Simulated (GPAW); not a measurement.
Crystal: TaN.

```
CELL_PARAMETERS angstrom
0.00000 2.21132 2.21132
2.21132 0.00000 2.21132
2.21132 2.21132 0.00000
ATOMIC_POSITIONS crystal
Ta 0.50000 0.50000 0.50000
N 0.00000 0.00000 0.00000
```

The cell comes from a database or a generator and needn't be the stable form of this composition.

```yaml
Program: GPAW 26.7.0
Task: relaxation of cell and atoms
Functional: RPBE
Dispersion: D3(BJ)
Potentials_or_basis: the program's PAW data sets (release 1.2.1) made for this functional
Cutoff: 800 eV
Basis: pw
k_mesh: 10 × 10 × 10
Occupations: fermi-dirac, width 0.05 eV
Spin: no spin polarisation
```

At the start: pressure -39.4 GPa; volume 10.81 Å³/atom.

Q: Where does the relaxation end?

A: Over 5 steps the energy falls by 149.5 meV/atom and the volume is 9.68 Å³/atom (-10.5 %); space group Fm-3m (No. 225, to 0.05 Å).

The path:
| step | energy change (eV) | largest force (eV/Å) | pressure (GPa) | volume (Å³) |
| --- | --- | --- | --- | --- |
| 1 | 0.0000 | 0.0000 | -39.44 | 21.63 |
| 2 | -0.2276 | 0.0000 | -21.61 | 20.43 |
| 3 | -0.2969 | 0.0000 | 3.40 | 19.21 |
| 4 | -0.2990 | 0.0000 | -0.20 | 19.37 |
| 5 | -0.2990 | 0.0000 | 0.00 | 19.36 |

Final structure:
```xyz
2
Lattice="0.0000 2.1311 2.1311 2.1311 0.0000 2.1311 2.1311 2.1311 0.0000" Properties=species:S:1:pos:R:3 pbc="T T T"
Ta    2.1311    2.1311    2.1311
N     0.0000    0.0000    0.0000
```

Caveat: the real-space grid changes only in steps as the cell moves; pairwise dispersion overbinds metals, which lowers pressure and volume.

The RPBE+D3(BJ) cell relaxation behind this (2 atoms in its input) took 62 s (wall time) on one thread of Arm Neoverse V2. The host was shared with other jobs, which can slow a run.
